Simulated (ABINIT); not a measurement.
Here is an ABINIT 10.8.3 (patched build) calculation.

The input run.abi:

```
# Pseudopotentials
pp_dirpath "./"
pseudos "As.GGA_PBE-JTH.xml, Al.GGA_PBE-JTH.xml"

# Structure
acell 3*1.0
rprim
     0.0000000000     5.0048564931     5.0048564931
     5.0048564931     0.0000000000     5.0048564931
     5.0048564931     5.0048564931     0.0000000000
ntypat 2
znucl 33 13
natom 2
typat 1 2
xred
     0.0000000000     0.0000000000     0.0000000000
     0.5000000000     0.5000000000     0.5000000000

# Plane-wave basis
ecut 408.170794 eV
pawecutdg 30.0
pawxcdev 0

# k points
kptopt 1
ngkpt 9 9 9
nshiftk 1
shiftk 0.0 0.0 0.0

# Exchange and correlation
ixc 11

# Bands and occupations
nband 13
occopt 3
tsmear 0.05 eV

# SCF cycle
nstep 100
tolvrs 1.0e-9

# Output
iomode 3
prtwf 0
prtden 0
prteig 0
prtebands 0
enunit 1
```

Potentials or basis: JTH PAW PBE v2.0.

Run with:

```bash
$ abinit run.abi > log 2>&1
```

Q: Predict the pressure.

A: 0.1 GPa.

Q: Estimate the band gap on the k mesh.

A: None (metal or under the smearing width).

Timing: the PBE single point behind this (2 atoms in its input) took 10 s on one thread of Arm Neoverse V2. The host was shared with other jobs.
